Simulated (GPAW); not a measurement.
# ZrIr (Pm-3m) in GPAW: convergence with bands over the usual count

Aim: find how far bands over the usual count must go before the results for ZrIr settle, at LDA. This setting moves, with any that are tied to it; all else stays.

Everything below comes from runs of GPAW 26.7.0. Logs are shortened: lines on timing, memory, paths and dates and some standing lists are left out, and cuts for length are marked. The log counts tension as positive stress, the text compression.

## Step 1: The crystal as given

It takes space group Pm-3m (No. 221, cubic). Conventional cell: a = 3.318 Å, b = 3.318 Å, c = 3.318 Å, α = 90.00°, β = 90.00°, γ = 90.00°. Around Ir (site symmetry m-3m) lie 8 Zr at 2.87 Å. Around Zr (site symmetry m-3m) lie 8 Ir at 2.87 Å.

## Step 2: With bands over the usual count 0.72

File run.py:

```python
from ase.dft.bandgap import bandgap
from ase.io import read, write
from ase.units import GPa
from gpaw import GPAW, PW

atoms = read('ZrIr.xyz')

calc = GPAW(mode=PW(600),
            xc='LDA',
            kpts={'size': (8, 8, 8), 'gamma': True},
            occupations={'name': 'fermi-dirac', 'width': 0.05},
            nbands=19,
            convergence={'density': 1e-05, 'energy': 1e-05},
            maxiter=100,
            txt='gpaw.txt')
atoms.calc = calc
energy = atoms.get_potential_energy()
forces = atoms.get_forces()
stress = atoms.get_stress()
calc.write('gs.gpw')
write('result.traj', atoms)
print(f'Energy: {energy:.6f} eV')
print('Forces (eV/A):')
print(forces.round(4))
print('Stress (GPa):', (stress / GPa).round(3))
print('Fermi level:', round(calc.get_fermi_level(), 4), 'eV')
print(f'Gap: {bandgap(calc)[0]:.4f} eV, direct: {bandgap(calc, direct=True)[0]:.4f} eV')
```

File ZrIr.xyz:

```xyz
2
Lattice="3.3180000000 0.0000000000 0.0000000000 0.0000000000 3.3180000000 0.0000000000 0.0000000000 0.0000000000 3.3180000000" Properties=species:S:1:pos:R:3 pbc="T T T"
Ir     0.0000000000      0.0000000000      0.0000000000
Zr     1.6590000000      1.6590000000      1.6590000000
```

Potentials or basis: the program's PAW data sets (release 1.2.1) made for this functional, pw.

On the command line:

```
> OMP_NUM_THREADS=1 python run.py
```

Run time: 10 s. Hardware: 1 thread of Arm Neoverse V2, shared host; peak memory 0.16 GiB.

Results:

```
Free energy            : -20.5646 eV
Pressure               : -13.3 GPa
Band gap on the k mesh : none (metal or under the smearing width)
```

## Step 3: With bands over the usual count 0.8

Edit run.py of step 2 so:

```diff
@@ -11,3 +11,3 @@
             occupations={'name': 'fermi-dirac', 'width': 0.05},
-            nbands=19,
+            nbands=21,
             convergence={'density': 1e-05, 'energy': 1e-05},
```

ZrIr.xyz is that of step 2.

Potentials or basis: the program's PAW data sets (release 1.2.1) made for this functional, pw.

On the command line:

```
> OMP_NUM_THREADS=1 python run.py
```

It took 11 s on 1 thread of Arm Neoverse V2, shared host; peak memory 0.16 GiB.

Results (log left out):

```
Free energy            : -20.5646 eV
Pressure               : -13.3 GPa
Band gap on the k mesh : none (metal or under the smearing width)
```

## Step 4: With bands over the usual count 0.9

Edit run.py of step 3 so:

```diff
@@ -11,3 +11,3 @@
             occupations={'name': 'fermi-dirac', 'width': 0.05},
-            nbands=21,
+            nbands=24,
             convergence={'density': 1e-05, 'energy': 1e-05},
```

ZrIr.xyz is that of step 3.

On the command line:

```
> OMP_NUM_THREADS=1 python run.py
```

It took 12 s on 1 thread of Arm Neoverse V2, shared host; peak memory 0.16 GiB.

It converged, with:

* Free energy: -20.5646 eV
* Pressure: -13.3 GPa
* Band gap on the k mesh: none (metal or under the smearing width)

## Step 5: With bands over the usual count 1

Edit run.py of step 4 so:

```diff
@@ -11,3 +11,3 @@
             occupations={'name': 'fermi-dirac', 'width': 0.05},
-            nbands=24,
+            nbands=26,
             convergence={'density': 1e-05, 'energy': 1e-05},
```

ZrIr.xyz is that of step 4.

On the command line:

```
> OMP_NUM_THREADS=1 python run.py
```

Run time: 13 s. Hardware: 1 thread of Arm Neoverse V2, shared host; peak memory 0.16 GiB.

The run converged. Its results:

* Free energy: -20.5646 eV
* Pressure: -13.3 GPa
* Band gap on the k mesh: none (metal or under the smearing width)

## Step 6: With bands over the usual count 1.3

Edit run.py of step 5 so:

```diff
@@ -11,3 +11,3 @@
             occupations={'name': 'fermi-dirac', 'width': 0.05},
-            nbands=26,
+            nbands=34,
             convergence={'density': 1e-05, 'energy': 1e-05},
```

ZrIr.xyz is that of step 5.

Potentials or basis: the program's PAW data sets (release 1.2.1) made for this functional, pw.

On the command line:

```
> OMP_NUM_THREADS=1 python run.py
```

It took 17 s on 1 thread of Arm Neoverse V2, shared host; peak memory 0.17 GiB.

Results (log left out):

| Property | Result |
| --- | --- |
| Free energy | -20.5646 eV |
| Pressure | -13.3 GPa |
| Band gap on the k mesh | none (metal or under the smearing width) |

## Step 7: With bands over the usual count 1.7

Edit run.py of step 6 so:

```diff
@@ -11,3 +11,3 @@
             occupations={'name': 'fermi-dirac', 'width': 0.05},
-            nbands=34,
+            nbands=44,
             convergence={'density': 1e-05, 'energy': 1e-05},
```

ZrIr.xyz is that of step 6.

On the command line:

```
> OMP_NUM_THREADS=1 python run.py
```

It took 24 s on 1 thread of Arm Neoverse V2, shared host; peak memory 0.18 GiB.

Results (log left out):

```
Free energy            : -20.5646 eV
Pressure               : -13.3 GPa
Band gap on the k mesh : none (metal or under the smearing width)
```

## Step 8: With bands over the usual count 2.5

Edit run.py of step 7 so:

```diff
@@ -11,3 +11,3 @@
             occupations={'name': 'fermi-dirac', 'width': 0.05},
-            nbands=44,
+            nbands=65,
             convergence={'density': 1e-05, 'energy': 1e-05},
```

ZrIr.xyz is that of step 7.

Potentials or basis: the program's PAW data sets (release 1.2.1) made for this functional, pw.

On the command line:

```
> OMP_NUM_THREADS=1 python run.py
```

gpaw.txt:

```text
__  _  _
 | _ |_)|_||  |
 |__||  | ||/\| - 26.7.0

Input parameters:
  mode=PW(ecut=600.0),
  convergence={'density': 1e-05, 'energy': 1e-05},
  kpts=MonkhorstPack(size=(8, 8, 8), gamma=True),
  maxiter=100,
  nbands=65,
  occupations=Occupations(name='fermi-dirac', width=0.05),
  xc=XC(name='LDA')

Diagonalizing LCAO Hamiltonian
Converting LCAO to pw mode
   .-------.
  /|       |
 * |       |
 | |  Zr   |
 | .-------.
 |/       /
 Ir------*

Atoms  # Å, Bohr magnetons
|   | symbol |        x |        y |        z |    initial magnetic moments |
|---|--------|----------|----------|----------|-----------------------------|
| 0 |     Ir | 0.000000 | 0.000000 | 0.000000 | ( 0.0000,  0.0000,  0.0000) |
| 1 |     Zr | 1.659000 | 1.659000 | 1.659000 | ( 0.0000,  0.0000,  0.0000) |

Unit cell  # Å
| periodic |        x |        y |        z |  lengths |    angles |
|----------|----------|----------|----------|----------|-----------|
|      yes | 3.318000 | 0.000000 | 0.000000 | 3.318000 | 90.000000 |
|      yes | 0.000000 | 3.318000 | 0.000000 | 3.318000 | 90.000000 |
|      yes | 0.000000 | 0.000000 | 3.318000 | 3.318000 | 90.000000 |

Number of symmetries: 48
Symmetry operations  # r_c * U_cc + t_c -> r_c
|    | kind |            matrix            |
|----|------|------------------------------|
|  0 |  E   |  1, 0, 0,  0, 1, 0,  0, 0, 1 |
|  1 |  σ   |  1, 0, 0,  0, 1, 0,  0, 0,-1 |
|  2 |  σ   |  1, 0, 0,  0, 0, 1,  0, 1, 0 |
|  3 |  C4  |  1, 0, 0,  0, 0, 1,  0,-1, 0 |
|  4 |  C4  |  1, 0, 0,  0, 0,-1,  0, 1, 0 |
|  5 |  σ   |  1, 0, 0,  0, 0,-1,  0,-1, 0 |
|  6 |  σ   |  1, 0, 0,  0,-1, 0,  0, 0, 1 |
|  7 |  C2  |  1, 0, 0,  0,-1, 0,  0, 0,-1 |
|  8 |  σ   |  0, 1, 0,  1, 0, 0,  0, 0, 1 |
|  9 |  C2  |  0, 1, 0,  1, 0, 0,  0, 0,-1 |
| 10 |  C3  |  0, 1, 0,  0, 0, 1,  1, 0, 0 |
| 11 |  S6  |  0, 1, 0,  0, 0, 1, -1, 0, 0 |
| 12 |  S6  |  0, 1, 0,  0, 0,-1,  1, 0, 0 |
| 13 |  C3  |  0, 1, 0,  0, 0,-1, -1, 0, 0 |
| 14 |  C4  |  0, 1, 0, -1, 0, 0,  0, 0, 1 |
| 15 |  S4  |  0, 1, 0, -1, 0, 0,  0, 0,-1 |
| 16 |  C3  |  0, 0, 1,  1, 0, 0,  0, 1, 0 |
| 17 |  S6  |  0, 0, 1,  1, 0, 0,  0,-1, 0 |
| 18 |  σ   |  0, 0, 1,  0, 1, 0,  1, 0, 0 |
| 19 |  C4  |  0, 0, 1,  0, 1, 0, -1, 0, 0 |
| 20 |  C2  |  0, 0, 1,  0,-1, 0,  1, 0, 0 |
[... 134 lines left out ...]
  Pratt-step length: 0.05
  Maximum mixing coefficient: 0.75
  Old densities: 10
  SVD Regularization: 0.005
  Good broyden scale: 1.0
  Trust region scale: 1.0
  Backstep threshold: 4.0
  History deletion threshold: 6.0
  Fourier metric: weight=20.0, sigma=0.015

occupation numbers:
  Fermi-Dirac:
    width: 0.0500  # eV

poisson solver:
  ecut: 4800.0  # eV

xc functional:
  name: None

convergence criteria:
[... 6 lines left out ...]
|iter     | |      energy | eigst |  dens |
|---------|-|-------------|-------|-------|
|iter:   1| |  -20.718855 | +0.42 |       |
|iter:   2| |  -20.837393 | -1.84 | -1.35 |
|iter:   3| |  -20.610016 | -3.65 | -1.40 |
|iter:   4| |  -20.543490 | -4.11 | -1.63 |
|iter:   5| |  -20.550111 | -5.04 | -2.07 |
|iter:   6| |  -20.559437 | -4.82 | -2.20 |
|iter:   7| |  -20.558260 | -5.75 | -2.47 |
|iter:   8| |  -20.558114 | -6.21 | -3.01 |
|iter:   9| |  -20.558122c| -7.10 | -3.61 |
|iter:  10| |  -20.558118c| -8.19c| -3.86 |
|iter:  11| |  -20.558118c| -8.50c| -4.94 |
|iter:  12| |  -20.558118c| -9.52c| -5.64c|

Converged in 12 steps
Energy contributions relative to reference atoms: (reference = -581998.800657)

Energy contributions:
  Kinetic:          -0.692260
  Coulomb:          -1.541205
  Zero:              0.131023
  External:          0.000000
  Xc:              -18.449210
  Entropy:          -0.012932
  Spinorbit:         0.000000
  ----------------------------
  Free energy:     -20.564584
  Extrapolated:    -20.558118

dipole moment: (-12.047881, -12.047881, -12.047881)  # |e|*Ang

Fermi level: 11.582
Eigenvalues  # (at kpt = [0.000, 0.000, 0.000])
| band index |      eig [eV] | occ [0-2] |
|------------|---------------|-----------|
|          0 |       -37.650 |     2.000 |
|        ... |               |           |
|          5 |       -15.552 |     2.000 |
|          6 |       -15.552 |     2.000 |
|          7 |         3.486 |     2.000 |
|          8 |         6.318 |     2.000 |
|          9 |         6.318 |     2.000 |
|         10 |         9.253 |     2.000 |
[... 8 lines left out ...]
|         19 |        18.835 |     0.000 |
|         20 |        18.835 |     0.000 |
|        ... |               |           |
|         64 |        68.384 |     0.000 |

No gap
No difference between direct/indirect transitions

Forces  # eV/Ang
|        x |        y |        z |
|----------|----------|----------|
|  0.00000 |  0.00000 |  0.00000 |  # Ir   0
| -0.00000 | -0.00000 | -0.00000 |  # Zr   1

Stress tensor  # eV/Ang^3
|        x |        y |        z |
|----------|----------|----------|
| 0.083045 | 0.000000 | 0.000000 |
| 0.000000 | 0.083045 | 0.000000 |
| 0.000000 | 0.000000 | 0.083045 |

# Writing to gs.gpw (mode='')
```

It took 41 s on 1 thread of Arm Neoverse V2, shared host; peak memory 0.19 GiB.

Results:

| Quantity | Value |
| --- | --- |
| Free energy | -20.5646 eV |
| Pressure | -13.3 GPa |
| Band gap on the k mesh | none (metal or under the smearing width) |

## Step 9: The series at a glance

| bands over the usual count | energy less the tightest run, at zero smearing (meV/atom) | SCF cycles | CPU time (s) | peak memory (GiB) |
| --- | --- | --- | --- | --- |
| 0.72 | 0.00 | 10 | 10 | 0.16 |
| 0.8 | 0.00 | 10 | 11 | 0.16 |
| 0.9 | 0.00 | 10 | 12 | 0.16 |
| 1 | 0.00 | 10 | 13 | 0.16 |
| 1.3 | 0.00 | 10 | 17 | 0.17 |
| 1.7 | 0.00 | 11 | 24 | 0.18 |
| 2.5 | 0.00 | 12 | 41 | 0.19 |

Against the tightest run, the energy stays within 1 meV/atom from 0.72 on. The tightest run that finished is the yardstick and may itself not be fully converged.
